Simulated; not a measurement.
## YSi2Pd2: what symmetry allows forces and stress to be

```
Y Si Pd
1.0
    -2.04837    2.04837    4.96111
     2.04837   -2.04837    4.96111
     2.04837    2.04837   -4.96111
Y Si Pd
1 2 2
Direct
  0.00000 0.00000 0.00000
  0.38464 0.38464 0.00000
  0.61536 0.61536 0.00000
  0.75000 0.25000 0.50000
  0.25000 0.75000 0.50000
```

The calculation used DFT PBEsol, scalar-relativistic, plane waves, PAW.

Plane waves to 420 eV, a k mesh through Γ of 12×12×12 on the computed 5-atom cell and Gaussian smearing (0.10 eV); no spin polarisation.

This distorted cell has space group I4/mmm, with 16 operations.

Without a calculation: in which directions can each atom feel a force?

A force must be left unchanged by every operation that keeps its atom in place, so it lies in the space that those operations leave fixed. Atoms that the group maps onto each other feel forces of one size.
```csv
atom,site symmetry,operations at the site,equivalent to atom,allowed force (Cartesian)
Y1,4/mmm,16,1,none
Si2,4mm,8,2,"along (0.00, 0.00, 1.00)"
Si3,4mm,8,2,"along (0.00, 0.00, 1.00)"
Pd4,-4m2,8,4,none
Pd5,-4m2,8,4,none
```

That leaves 1 independent force component of 15. A relaxation in this cell that keeps the symmetry moves the atoms in these directions alone.

And the stress tensor?

It must be invariant under the point group, which leaves 2 independent components: yz, xz, xy vanish; xx = yy.

Do the computed values obey this?

Yes. Forces (eV/Å):
```
Y1   0.000  0.000  0.000
Si2  0.000  0.000 -0.328
Si3  0.000  0.000  0.328
Pd4  0.000  0.000  0.000
Pd5  0.000  0.000  0.000
```

Stress (GPa, compression positive, xx yy zz yz xz xy): -0.76 -0.76 0.18 0.00 0.00 0.00. The program imposes the same operations on density, forces and stress, so this confirms the analysis and is no independent test of the calculation.

The PBEsol single point behind this (5 atoms in its input) took 22 s on one thread (processor not recorded). The program was a development build.
